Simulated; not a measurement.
# SnS under changes of volume

One of the cells (24.389 Å³/atom); the others are scaled copies at fixed shape and fractional positions:

```
Sn S
1.0
     0.00000    2.90000    2.90000
     2.90000    0.00000    2.90000
     2.90000    2.90000    0.00000
Sn S
1 1
Direct
  0.50000 0.50000 0.50000
  0.00000 0.00000 0.00000
```

Measurements of this composition are mostly on another form, of space group No. 62.

| Item | Value |
| --- | --- |
| Program | unnamed code |
| Functional | PBEsol |
| Potentials or basis | built-in PAW |
| Cutoff | 420 eV (not typed: the program's choice for these potentials) |
| k mesh | 8 × 8 × 8 |
| Occupations | fermi-dirac, width 0.05 eV |
| Spin | no spin polarisation |

```tsv
volume (Å³/atom)	energy over the lowest point (meV/atom)	pressure (GPa)	gap on the mesh (eV)
22.926	3.86	2.0	0.73
23.413	0.00	0.6	0.71
23.901	?	?	?
24.389	4.00	-1.8	0.66
24.877	11.10	-2.8	0.62
25.365	21.16	-3.8	0.53
25.852	33.88	-4.6	0.45
```

Question: What does the run at 23.901 Å³/atom give?

Answer: Energy over the lowest point 0.18 meV/atom; pressure -0.7 GPa; gap on the mesh 0.68 eV.

Worked out: A Birch-Murnaghan fit of order 3 (a polynomial in V^(-2/3)) to the other rows has its minimum at 23.63 Å³/atom with B0 = V·E''(V) = 61 GPa and B' = 4.0. It gives 0.18 meV/atom at 23.901 Å³/atom, against the run's 0.18, and -dE/dV = -0.7 GPa, against -0.7. A parabola through the other rows of the gap, of slope -1.46 eV per unit of ln V there, gives 0.70 eV, against the run's 0.68.

Energies are extrapolated to zero smearing.

Caveats: spin-orbit coupling is left out, which moves the levels of the heavy elements; the PAW data sets come from PBE, with cores solved anew for the run's functional, which leaves a small shift of forces and pressure.

A mesh can miss the band edges.

Time and hardware: 7 timed runs behind this (PBEsol single point; inputs of 2 atoms) took 0.69 to 0.95 s of wall time each (median 0.77 s), on 2 threads of Arm Neoverse V2. Launch command: `dft run input.yaml --threads 2 --pin off --max-ram 5632MiB --backend cpu --events-out ev --progress --plain --runs-dir out`. The hosts were shared with other jobs. The program was a development build.
